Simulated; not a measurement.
# K2OsCl6: the cost of one run

Computed with an electronic-structure code (reference: DFT PBE, plane waves, PAW, scalar-relativistic, no spin polarisation, unless a step's input says otherwise).

## Step 1: The system as given

The structure is cubic, space group Fm-3m (No. 225). The conventional cell has a = 9.791 Å, b = 9.791 Å, c = 9.791 Å, α = 90.00°, β = 90.00°, γ = 90.00°. K (site symmetry -43m) has 12 Cl at 3.46 Å as nearest neighbours. Os (site symmetry m-3m) has 6 Cl at 2.38 Å as nearest neighbours. Cl (site symmetry 4mm) has 1 Os at 2.38 Å as nearest neighbours.

Structure file:

```cif
data_structure
_symmetry_space_group_name_H-M 'Fm-3m'
_symmetry_Int_Tables_number 225
_cell_length_a 9.7909
_cell_length_b 9.7909
_cell_length_c 9.7909
_cell_angle_alpha 90.000
_cell_angle_beta 90.000
_cell_angle_gamma 90.000
_cell_volume 938.58
loop_
_atom_site_label
_atom_site_type_symbol
_atom_site_symmetry_multiplicity
_atom_site_Wyckoff_symbol
_atom_site_fract_x
_atom_site_fract_y
_atom_site_fract_z
_atom_site_occupancy
K1 K 8 c 0.25000 0.75000 0.75000 1
Os1 Os 4 a 0.00000 0.00000 0.00000 1
Cl1 Cl 24 e 0.24300 0.00000 0.00000 1
```

## Step 2: The reference run

The input, input.yaml:

```yaml
crystal:
  lattice:
    - [0.0, 4.89547, 4.89547]
    - [4.89547, 0.0, 4.89547]
    - [4.89547, 4.89547, 0.0]
  atoms:
    - { symbol: K, position: [0.25, 0.25, 0.25] }
    - { symbol: K, position: [0.75, 0.75, 0.75] }
    - { symbol: Os, position: [0.0, 0.0, 0.0] }
    - { symbol: Cl, position: [0.757, 0.243, 0.243] }
    - { symbol: Cl, position: [0.243, 0.757, 0.243] }
    - { symbol: Cl, position: [0.243, 0.757, 0.757] }
    - { symbol: Cl, position: [0.757, 0.243, 0.757] }
    - { symbol: Cl, position: [0.243, 0.243, 0.757] }
    - { symbol: Cl, position: [0.757, 0.757, 0.243] }
  symmetry: { tolerance: 0.0003 }
kpoints:
  mp_grid: { grid: [3, 3, 3], shift: [0, 0, 0] }
magnetization:
  spin_polarized: false
scf:
  occupations: { method: fermi_dirac, width: 0.0269 }
hamiltonian:
  pseudopotentials: { kind: paw }
  xc: pbe
basis:
  ecutwfc: 420
output:
  forces: true
  stress: true
  eigenvalues: true
```

On the command line:

```sh
$ dft run input.yaml --threads 1 --pin off --max-ram 2560MiB --backend cpu --events-out ev --progress --plain --runs-dir out
```

Q: Estimate wall time and peak memory on 1 thread of Arm Neoverse V2, shared host.

About 2.8 s, with a peak of 0.45 GiB.
